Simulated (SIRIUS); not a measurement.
The system is Ti3AlC.

```
Ti Al C
1.0
     4.16994    0.00000    0.00000
     0.00000    4.16994    0.00000
     0.00000    0.00000    4.16994
Ti Al C
3 1 1
Direct
  0.00000 0.50000 0.50000
  0.50000 0.00000 0.50000
  0.50000 0.50000 0.00000
  0.00000 0.00000 0.00000
  0.50000 0.50000 0.50000
```

The cell comes from a database or a generator and needn't be the stable form of this composition.

Base run:

* Program: SIRIUS 7.10.0
* Functional: SG4
* Potentials or basis: PseudoDojo 0.4.1 PBE standard (scalar relativistic)
* Cutoff: 1152 eV
* Density cutoff: 4606 eV
* k mesh: 5 × 5 × 5
* Occupations: fermi-dirac, width 0.05 eV
* Spin: no spin polarisation

Its results: band gap on the k mesh none (metal or under the smearing width); pressure -2.9 GPa.

Q: After a change of settings the same cell gave: band gap on the k mesh none (metal or under the smearing width); pressure -3.9 GPa. Which change was it?
A. functional from SG4 to HCTH407; libxc names from ["XC_GGA_X_SG4", "XC_GGA_C_SG4"] to ["XC_GGA_XC_HCTH_407"]
B. functional from SG4 to PW91; libxc names from ["XC_GGA_X_SG4", "XC_GGA_C_SG4"] to ["XC_GGA_X_PW91", "XC_GGA_C_PW91"]
C. functional from SG4 to PBEsol; libxc names from ["XC_GGA_X_SG4", "XC_GGA_C_SG4"] to ["XC_GGA_X_PBE_SOL", "XC_GGA_C_PBE_SOL"]
D. functional from SG4 to LDA; libxc names from ["XC_GGA_X_SG4", "XC_GGA_C_SG4"] to ["XC_LDA_X", "XC_LDA_C_PW"]

A: A.

Caveats: the potentials were made for another functional, which shifts forces and pressure; the potentials were made for a functional far from this one (some runs).

Runs at the PBE level aren't shown here.

Timing: 10 timed runs behind this (inputs of 5 atoms) needed 63 to 77 s of wall time each (median 69 s), on one thread of Arm Neoverse V2. Of these: SG4 single point, 67 s; PW91 single point, 69 s; LDA single point, 70 s; PBEsol single point, 71 s; HCTH407 single point, 77 s. Each time covers all that its run computed. The hosts were shared with other jobs, which can slow a run.
